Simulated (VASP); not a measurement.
# AlCu3 (Fm-3m) in VASP: a series of runs

The runs below take AlCu3 through single point, with PBE.

Program: VASP 6.6.1. These are calculated values, not measurements. Logs are shortened: lines on timing, memory, paths and dates and some standing lists are left out, and cuts for length are marked.

## (1) The crystal as given

Symmetry: Fm-3m, No. 225, cubic system. Conventional cell: a = 5.776 Å, b = 5.776 Å, c = 5.776 Å, α = 90.00°, β = 90.00°, γ = 90.00°. Around Cu (site symmetry -43m) lie 4 Al at 2.50 Å and 4 Cu at 2.50 Å. Around Cu (site symmetry m-3m) lie 8 Cu at 2.50 Å. Al (site symmetry m-3m) is surrounded by 8 Cu at 2.50 Å.

The cell comes from a database or a generator and needn't be the stable form of this composition.

## (2) Single point, PBE

INCAR

```
  PREC = Accurate
  ENCUT = 450
  EDIFF = 1E-6
  ISMEAR = 0
  SIGMA = 0.1
  LREAL = F
  LASPH = T
  NELM = 100
  ALGO = Normal
  ISIF = 2
  LWAVE = F
  LCHARG = F
  GGA = PE
  NBANDS = 26
  ADDGRID = F
```

KPOINTS

```
Automatic mesh
0
Gamma
  4 4 4
```

POSCAR

```
AlCu3
1.0
    0.0000000000      2.8880109880      2.8880109880
    2.8880109880      0.0000000000      2.8880109880
    2.8880109880      2.8880109880      0.0000000000
Cu Al
3 1
Direct
    0.7356810000      0.7300070000      0.7614400000
    0.2731870000      0.2520390000      0.2306780000
    0.5098200000      0.5036970000      0.4975940000
   -0.0032560000      0.0106290000     -0.0174080000
```

Potentials or basis: VASP PAW PBE potentials, release 64 (Cu, Al).

On the command line:

```
$ cat potpaw_PBE.64/Cu/POTCAR potpaw_PBE.64/Al/POTCAR > POTCAR
$ mpirun -np 1 vasp_std > vasp.out
```

OUTCAR:

```text
PREC = Accurate
   ENCUT = 450
   EDIFF = 1E-6
   ISMEAR = 0
   LREAL = F
   LASPH = T
   NELM = 100
   ISIF = 2
   GGA = PE

 Found     36 irreducible k-points:

 Following reciprocal coordinates:
            Coordinates               Weight
  0.000000  0.000000  0.000000      1.000000
  0.250000  0.000000  0.000000      2.000000
  0.000000  0.250000  0.000000      2.000000
  0.000000  0.000000  0.250000      2.000000
  0.250000  0.250000  0.250000      2.000000
  0.500000  0.000000  0.000000      1.000000
   k-points           NKPTS =     36   k-points in BZ     NKDIM =     36   number of bands    NBANDS=     26
   number of dos      NEDOS =    301   number of ions     NIONS =      4
   total plane-waves  NPLWV =  21952
   dimension x,y,z NGX =    28 NGY =   28 NGZ =   28
   dimension x,y,z NGXF=    56 NGYF=   56 NGZF=   56
   ions per type =               3   1
   NGX,Y,Z   is equivalent  to a cutoff of  11.40, 11.40, 11.40 a.u.
   NGXF,Y,Z  is equivalent  to a cutoff of  22.79, 22.79, 22.79 a.u.
 SYSTEM =  unknown system
   PREC   = accura    normal or accurate (medium, high low for compatibility)
   ISTART =      0    job   : 0-new  1-cont  2-samecut
   ICHARG =      2    charge: 1-file 2-atom 10-const
   ISPIN  =      1    spin polarized calculation?
   LNONCOLLINEAR =      F non collinear calculations
   LSORBIT =      F    spin-orbit coupling
   LASPH  =      T    aspherical Exc in radial PAW
   ENCUT  =  450.0 eV  33.07 Ry    5.75 a.u.   7.06  7.06  7.06*2*pi/ulx,y,z
   NELM   =    100;   NELMIN=  2; NELMDL= -5     # of ELM steps
   EDIFF  = 0.1E-05   stopping-criterion for ELM
   LREAL  =      F    real-space projection
   EDIFFG = 0.1E-04   stopping-criterion for IOM
   NSW    =      0    number of steps for IOM
   IBRION =     -1    ionic relax: 0-MD 1-quasi-New 2-CG
   NFREE  =      0    steps in history (QN), initial steepest desc. (CG)
   ISIF   =      2    stress and relaxation
   ISYM   =      2    0-nonsym 1-usesym 2-fastsym
   POTIM  = 0.5000    time-step for ionic-motion
   TEBEG  =    0.0;   TEEND  =   0.0 temperature during run
   PSTRESS=    0.0 pullay stress
   NELECT =      36.0000    total number of electrons
   NUPDOWN=      -1.0000    fix difference up-down
   EMIN   =  10.00;   EMAX   =-10.00  energy-range for DOS
   EFERMI =   0.00;   METHOD = LEGACY
   ISMEAR =     0;   SIGMA  =   0.10  broadening in eV -4-tet -1-fermi 0-gaus
   EFERMI_NEDOS =   21; number of points for ismear=-14 and -15
   IALGO  =     38    algorithm
   IMIX   =      4    mixing-type and parameters
     AMIX     =   0.40;   BMIX     =  1.00
     AMIX_MAG =   1.60;   BMIX_MAG =  1.00
  volume/ion in A,a.u.               =      12.04        81.28
  Fermi-wavevector in a.u.,A,eV,Ry     =   1.485594  2.807366 30.027919  2.206990
  Thomas-Fermi vector in A             =   2.598986
   LORBIT       =      0    0 simple, 1 ext, 2 COOP (PROOUT), +10 PAW based schemes
   GGA     = PE    functional components
   LHFCALC =     F    Hartree Fock is set to
   AEXX    =    0.0000 exact exchange contribution
   IVDW    =     0    specifies the selected vdW correction
   LEPSILON=     F    determine dielectric tensor
   LRPA    =     F    only Hartree local field effects (RPA)
 non-spin polarized calculation
 Gauss-broadening in eV      SIGMA  =   0.10
  energy-cutoff  :      450.00
  volume of cell :       48.18
 maximum number of plane-waves:      1056
   NGX = 15   NGY = 15   NGZ = 15

 number of electron      36.0000004 magnetization

 Free energy of the ion-electron system (eV)
  ---------------------------------------------------
  ext. energy  EPLUGINS =         0.00000000
  ---------------------------------------------------
  free energy    TOTEN  =       -15.44903724 eV

  energy without entropy =      -15.43296630  energy(sigma->0) =      -15.44100177

 E-fermi :   8.5233     XC(G=0): -12.3193

 val. band max:        8.5218538869   @ k =   0.2500  -0.2500  -0.2500
 cond. band min:       8.5239624089   @ k =  -0.2500   0.2500  -0.2500
 fundamental gap:      0.0021085220
 Fermi energy:         8.5232657776

 k-point     1 :       0.0000    0.0000    0.0000
  band No.  band energies     occupation
      1      -1.9254      2.00000
      2       3.9166      2.00000
      3       3.9644      2.00000
      4       4.0390      2.00000
      5       4.0684      2.00000
      6       4.1041      2.00000
[... 18 lines left out ...]
     25      15.4290      0.00000
     26      15.6660      0.00000

 k-point     2 :       0.2500    0.0000    0.0000
  band No.  band energies     occupation
      1      -1.0708      2.00000
      2       3.6072      2.00000
      3       3.9508      2.00000
      4       3.9668      2.00000
      5       4.3639      2.00000
      6       4.4370      2.00000
[... 18 lines left out ...]
     25      15.8778      0.00000
     26      16.7923      0.00000

 k-point     3 :       0.0000    0.2500    0.0000
  band No.  band energies     occupation
      1      -1.0709      2.00000
      2       3.6166      2.00000
      3       3.9478      2.00000
      4       3.9682      2.00000
      5       4.3471      2.00000
      6       4.4414      2.00000
[... 18 lines left out ...]
     25      15.8963      0.00000
     26      16.8015      0.00000

 k-point     4 :       0.0000    0.0000    0.2500
  band No.  band energies     occupation
      1      -1.0736      2.00000
      2       3.6660      2.00000
      3       3.9318      2.00000
      4       3.9491      2.00000
      5       4.3492      2.00000
      6       4.4014      2.00000
[... 18 lines left out ...]
     25      15.9412      0.00000
     26      16.8258      0.00000

 k-point     5 :       0.2500    0.2500    0.2500
  band No.  band energies     occupation
      1      -1.0736      2.00000
      2       3.6630      2.00000
      3       3.9304      2.00000
      4       3.9521      2.00000
      5       4.3488      2.00000
      6       4.4111      2.00000
[... 18 lines left out ...]
     25      15.9347      0.00000
     26      16.8239      0.00000

 k-point     6 :       0.5000    0.0000    0.0000
  band No.  band energies     occupation
      1       1.1369      2.00000
      2       1.4187      2.00000
      3       4.0740      2.00000
      4       4.0931      2.00000
      5       4.6347      2.00000
      6       4.6954      2.00000
[... 18 lines left out ...]
     25      19.4243      0.00000
     26      20.6205      0.00000

 [... further k-points ...]
[... 5 lines left out ...]
  --------------------------------------------------------------------------------------
  -------------------------------------------------------------------------------------
  Total        2.2260141      2.2122778      2.0748434      0.0605829     -0.0216901      0.0517037
  in kB       74.0307187     73.5738902     69.0032243      2.0148086     -0.7213477      1.7195140
  external PRESSURE =      72.2026111 kB  Pullay stress =       0.0000000 kB

 VOLUME and BASIS-vectors are now :
 -----------------------------------------------------------------------------
  energy-cutoff  :      450.00
  volume of cell :       48.18
      direct lattice vectors                 reciprocal lattice vectors
     0.000000000  2.888010988  2.888010988    -0.173129535  0.173129535  0.173129535
     2.888010988  0.000000000  2.888010988     0.173129535 -0.173129535  0.173129535
     2.888010988  2.888010988  0.000000000     0.173129535  0.173129535 -0.173129535

 POSITION                                       TOTAL-FORCE (eV/Angst)
 -----------------------------------------------------------------------------------
      4.30732      4.32370      4.23292         0.243872     -0.052073      0.843453
      1.39409      1.45517      1.51686         0.309717     -0.201798     -0.310299
      2.89174      2.90942      2.92705        -0.329588     -0.256864     -0.327522
      2.86843      5.71634      2.90930        -0.224001      0.510735     -0.205632
 -----------------------------------------------------------------------------------
    total drift:                               -0.001654     -0.001022      0.001381

  FREE ENERGIE OF THE ION-ELECTRON SYSTEM (eV)
  ---------------------------------------------------
  free  energy   TOTEN  =       -15.4490372373 eV

  energy  without entropy=      -15.4329662954  energy(sigma->0) =      -15.44100177
```

Run time: 37 s. Hardware: 1 thread of Intel Xeon Platinum 8259CL at 2.50GHz (Skylake/Cascade Lake), shared host; peak memory 0.16 GiB.

These settings aren't checked as converged: the numbers below hold their error.

What came out:

```yaml
Free_energy: -15.4490 eV
Pressure: 7.2 GPa
Largest_force: 0.880 eV/Å
Band_gap_on_the_k_mesh: none (metal or under the smearing width)
```

Caveat: the k mesh is coarse (spacing up to 0.47 Å⁻¹), so the values aren't converged.

## (3) Single point, PBE

Edit INCAR of step 2 so:

```diff
@@ -4,3 +4,3 @@
   ISMEAR = 0
-  SIGMA = 0.1
+  SIGMA = 0.4
   LREAL = F
```

KPOINTS is that of step 2.

POSCAR

```
AlCu3
1.0
    0.0000000000      2.8880109880      2.8880109880
    2.8880109880      0.0000000000      2.8880109880
    2.8880109880      2.8880109880      0.0000000000
Cu Al
3 1
Direct
    0.7500000000      0.7500000000      0.7500000000
    0.2500000000      0.2500000000      0.2500000000
    0.5000000000      0.5000000000      0.5000000000
    0.0000000000      0.0000000000      0.0000000000
```

Potentials or basis: VASP PAW PBE potentials, release 64 (Cu, Al).

On the command line:

```
$ cat potpaw_PBE.64/Cu/POTCAR potpaw_PBE.64/Al/POTCAR > POTCAR
$ mpirun -np 1 vasp_std > vasp.out
```

It took 12 s on 1 thread of Intel Xeon Platinum 8259CL at 2.50GHz (Skylake/Cascade Lake), shared host; peak memory 0.15 GiB.

The run converged, but some of its settings lie outside the range that counts as converged, so its numbers aren't taken as properties of the crystal.

What came out:

```yaml
Free_energy: -15.5957 eV
Pressure: 6.3 GPa
Band_gap_on_the_k_mesh: none (metal or under the smearing width)
```

Caveat: the k mesh is coarse (spacing up to 0.47 Å⁻¹), so the values aren't converged.

## (4) Single point, PBE

INCAR is that of step 3.

KPOINTS is that of step 3.

POSCAR

```
AlCu3
1.0
    0.0000000000      2.8880109880      2.8880109880
    2.8880109880      0.0000000000      2.8880109880
    2.8880109880      2.8880109880      0.0000000000
Cu Al
3 1
Direct
    0.7356810000      0.7300070000      0.7614400000
    0.2731870000      0.2520390000      0.2306780000
    0.5098200000      0.5036970000      0.4975940000
   -0.0032560000      0.0106290000     -0.0174080000
```

On the command line:

```
$ cat potpaw_PBE.64/Cu/POTCAR potpaw_PBE.64/Al/POTCAR > POTCAR
$ mpirun -np 1 vasp_std > vasp.out
```

Wall time 38 s (1 thread of Intel Xeon Platinum 8259CL at 2.50GHz (Skylake/Cascade Lake), shared host); peak memory 0.17 GiB.

The run converged, but some of its settings lie outside the range that counts as converged, so its numbers aren't taken as properties of the crystal.

Results:

```yaml
Free_energy: -15.5084 eV
Pressure: 7.2 GPa
Largest_force: 0.890 eV/Å
Band_gap_on_the_k_mesh: none (metal or under the smearing width)
```

Caveat: the k mesh is coarse (spacing up to 0.47 Å⁻¹), so the values aren't converged.

## (5) The reference run

An earlier run on the cell as given: functional PBEsol; potentials or basis VASP PAW PBE potentials, release 64 (Cu, Al); cutoff 520 eV; k mesh 8 × 8 × 8; occupations fermi-dirac, width 0.05 eV; no spin polarisation.

- Pressure: 0.0 GPa
- Band gap on the k mesh: none (metal or under the smearing width)
